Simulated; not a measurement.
## CsSn2Br5: Coordination and 81Br quadrupole coupling

Cell: a computed structure from the Materials Project (it need not be an observed phase), taken as it stands.

Space group I4/mcm (No. 140); a = 8.5529, c = 15.7716 Å.

```csv
site,Wyckoff,site symmetry,x,y,z
Cs,4a,422,0.0000,0.0000,0.2500
Sn,8h,m.2m,0.6851,0.1851,0.0000
Br7,16l,..m,0.3393,0.8393,0.6264
Br13,4c,4/m..,0.0000,0.0000,0.5000
```

One atom of each set is listed; the run and its k-mesh use a cell of 16 atoms with edges of 9.94, 9.94, 9.94 Å.

Computed with an electronic-structure code: DFT, PBE, plane waves and PAW, scalar-relativistic, 420 eV cutoff, Γ-centred 5×5×5 k-points, Fermi–Dirac smearing 0.02 eV.

Q(81Br) = 257.9 mb.

Task: Order the Br environments from the weakest to the strongest quadrupole coupling.
A. Br7: 1 Sn at 2.73 Å
B. Br13: 4 Sn at 3.12 Å

Result: A (122 MHz, η = 0.07), B (138 MHz, η = 0.00).

An axis of threefold or higher order runs through Br13, so V_zz lies along it and η is zero. At Br7 V_zz points along its bond to Sn (within 2°). Like point charges on the first shell alone (each adding as 1/d³) would give the same order.

Without spin–orbit coupling (the program notes it for Sn) the gradients can shift by some per cent, and by up to a factor of two, as the program warns.

Timing: the run behind this (16 atoms in its input) took 50 s (wall time) on one thread of Intel Xeon 6975P-C (Granite Rapids). Command: `dft run input.yaml --threads 1 --pin off --max-ram 2560MiB --backend cpu --events-out ev --progress --plain --runs-dir out`. The host was shared, so the time is rough. The program was a development build.
